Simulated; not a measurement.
Input, command and steps of a relaxation.

```yaml
crystal:
  lattice:
    - [5.818925673, 0.0, 0.0]
    - [0.0, 5.818925673, 0.0]
    - [0.0, 0.0, 5.818925673]
  atoms:
    - { symbol: Ni, position: [0.0, 0.0, 0.0] }
    - { symbol: Ni, position: [0.5, 0.0, 0.5] }
    - { symbol: Ni, position: [0.5, 0.5, 0.0] }
    - { symbol: Ni, position: [0.0, 0.5, 0.5] }
    - { symbol: Se, position: [0.3751658897, 0.3751658897, 0.3751658897] }
    - { symbol: Se, position: [0.1248341103, 0.6248341103, 0.8751658897] }
    - { symbol: Se, position: [0.8751658897, 0.1248341103, 0.6248341103] }
    - { symbol: Se, position: [0.6248341103, 0.8751658897, 0.1248341103] }
    - { symbol: Se, position: [0.6248341103, 0.6248341103, 0.6248341103] }
    - { symbol: Se, position: [0.8751658897, 0.3751658897, 0.1248341103] }
    - { symbol: Se, position: [0.1248341103, 0.8751658897, 0.3751658897] }
    - { symbol: Se, position: [0.3751658897, 0.1248341103, 0.8751658897] }
basis:
  ecutwfc: 420
kpoints:
  mp_grid: { grid: [6, 6, 6] }
hamiltonian:
  xc: pbe
scf:
  occupations: { method: gaussian, width: 0.1 }
output:
  forces: true
  stress: true
  eigenvalues: true
relax:
  adjacent_minimum: "off"
  f_tol: 0.01
  max_steps: 30
```

```bash
dft run input.yaml --threads 2 --pin off --max-ram 5120MiB --backend cpu --events-out ev --progress --plain --runs-dir out
```

Computed with an electronic-structure code, DFT PBE, scalar-relativistic, plane waves, PAW.

The volume is held at 0.94 times that of the relaxed cell.

Of 3 frames 3 are shown, positions in Å and forces in eV/Å; the SCF threshold varies from step to step.

```xyz
12
Lattice="5.8189 0.0000 0.0000 0.0000 5.8189 0.0000 0.0000 0.0000 5.8189" Properties=species:S:1:pos:R:3:forces:R:3 pbc="T T T" step=1 free_energy_over_end_meV_per_atom=0.50
Ni    0.0000    0.0000    0.0000    0.0000    0.0000    0.0000
Ni    2.9095    0.0000    2.9095    0.0000    0.0000    0.0000
Ni    2.9095    2.9095    0.0000    0.0000    0.0000    0.0000
Ni    0.0000    2.9095    2.9095    0.0000    0.0000    0.0000
Se    2.1831    2.1831    2.1831   -0.0540   -0.0540   -0.0540
Se    0.7264    3.6359    5.0925    0.0540    0.0540   -0.0540
Se    5.0925    0.7264    3.6359   -0.0540    0.0540    0.0540
Se    3.6359    5.0925    0.7264    0.0540   -0.0540    0.0540
Se    3.6359    3.6359    3.6359    0.0540    0.0540    0.0540
Se    5.0925    2.1831    0.7264   -0.0540   -0.0540    0.0540
Se    0.7264    5.0925    2.1831    0.0540   -0.0540   -0.0540
Se    2.1831    0.7264    5.0925   -0.0540    0.0540   -0.0540
12
Lattice="5.8189 0.0000 0.0000 0.0000 5.8189 0.0000 0.0000 0.0000 5.8189" Properties=species:S:1:pos:R:3:forces:R:3 pbc="T T T" step=2 free_energy_over_end_meV_per_atom=0.17
Ni    0.0000    0.0000    0.0000    0.0000    0.0000    0.0000
Ni    2.9095    0.0000    2.9095    0.0000    0.0000    0.0000
Ni    2.9095    2.9095    0.0000    0.0000    0.0000    0.0000
Ni    0.0000    2.9095    2.9095    0.0000    0.0000    0.0000
Se    2.1793    2.1793    2.1793   -0.0312   -0.0312   -0.0312
Se    0.7302    3.6397    5.0887    0.0312    0.0312   -0.0312
Se    5.0887    0.7302    3.6397   -0.0312    0.0312    0.0312
Se    3.6397    5.0887    0.7302    0.0312   -0.0312    0.0312
Se    3.6397    3.6397    3.6397    0.0312    0.0312    0.0312
Se    5.0887    2.1793    0.7302   -0.0312   -0.0312    0.0312
Se    0.7302    5.0887    2.1793    0.0312   -0.0312   -0.0312
Se    2.1793    0.7302    5.0887   -0.0312    0.0312   -0.0312
12
Lattice="5.8189 0.0000 0.0000 0.0000 5.8189 0.0000 0.0000 0.0000 5.8189" Properties=species:S:1:pos:R:3:forces:R:3 pbc="T T T" step=3 free_energy_over_end_meV_per_atom=0.00
Ni    0.0000    0.0000    0.0000    0.0000    0.0000    0.0000
Ni    2.9095    0.0000    2.9095    0.0000    0.0000    0.0000
Ni    2.9095    2.9095    0.0000    0.0000    0.0000    0.0000
Ni    0.0000    2.9095    2.9095    0.0000    0.0000    0.0000
Se    2.1740    2.1740    2.1740   -0.0020   -0.0020   -0.0020
Se    0.7355    3.6450    5.0834    0.0020    0.0020   -0.0020
Se    5.0834    0.7355    3.6450   -0.0020    0.0020    0.0020
Se    3.6450    5.0834    0.7355    0.0020   -0.0020    0.0020
Se    3.6450    3.6450    3.6450    0.0020    0.0020    0.0020
Se    5.0834    2.1740    0.7355   -0.0020   -0.0020    0.0020
Se    0.7355    5.0834    2.1740    0.0020   -0.0020   -0.0020
Se    2.1740    0.7355    5.0834   -0.0020    0.0020   -0.0020
```

The run took 59 s on 2 threads of Arm Neoverse V1 (shared host), peak memory 0.82 GiB.

Spin polarisation was left out, and a magnetic state may lie lower.